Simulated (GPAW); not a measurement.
# AlRh: relaxation of cell and atoms with PBEsol

The system is AlRh.

```
Rh Al
1.0
     2.97732    0.00000    0.00000
     0.00000    2.97732    0.00000
     0.00000    0.00000    2.97732
Rh Al
1 1
Direct
  0.50000 0.50000 0.50000
  0.00000 0.00000 0.00000
```

The cell comes from a database or a generator and needn't be the stable form of this composition.

| Quantity | Value |
| --- | --- |
| Program | GPAW 26.7.0 |
| Task | relaxation of cell and atoms |
| Functional | PBEsol |
| Potentials or basis | PAW data sets generated in the run's folder for this functional |
| Cutoff | 600 eV |
| Basis | pw |
| k mesh | 9 × 9 × 9 |
| Occupations | fermi-dirac, width 0.05 eV |
| Spin | no spin polarisation |
| Target pressure | 10 GPa |
| Maxiter | 150 |
| Optimizer | BFGS |
| Fmax | 0.02 eV/Å |
| Max steps | 60 |
| Target pressure | 10 GPa |
| Convergence | density=1e-05 forces=0.0001 |

```yaml
Relaxed_volume: 12.68 Å³/atom
Relaxed_cell: a = 2.938 Å, b = 2.938 Å, c = 2.938 Å, α = 90.00°, β = 90.00°, γ = 90.00°
Space_group_after_relaxing_to_0.05_Å: Pm-3m (No. 221)
Energy_change_on_relaxing_the_enthalpy_is_what_falls: +16.7 meV/atom
Ionic_steps: 4
Pressure_after_relaxing: 10.0 GPa
Band_gap_on_the_k_mesh: none (metal or under the smearing width)
```

The path:
```
step  energy change (eV)  largest force (eV/Å)  pressure (GPa)  volume (Å³)
   1              0.0000                0.0000            0.72        26.39
   2              0.0067                0.0000            4.32        25.96
   3              0.0354                0.0000           10.29        25.33
   4              0.0335                0.0000            9.99        25.36
```

Final structure:
```yaml
crystal:
  lattice:
    - [2.93790, 0.00000, 0.00000]
    - [0.00000, 2.93790, 0.00000]
    - [0.00000, 0.00000, 2.93790]
  atoms:
    - { symbol: Rh, position: [0.50000, 0.50000, 0.50000] }
    - { symbol: Al, position: [0.00000, 0.00000, 0.00000] }
```

Levels at points of the mesh, in eV from the Fermi level:
```csv
k point,band 5,band 6,band 7,band 8,band 9,band 10,band 11,band 12,band 13,band 14
"(0.00, 0.00, 0.00)",-5.21,-5.21,-1.70,-1.70,-1.70,5.23,5.23,5.23,9.79,9.79
```

Wall time 40 s on 1 thread of Arm Neoverse V2, with other jobs on the host, peak memory 0.18 GiB.

Caveat: the real-space grid changes only in steps as the cell moves.
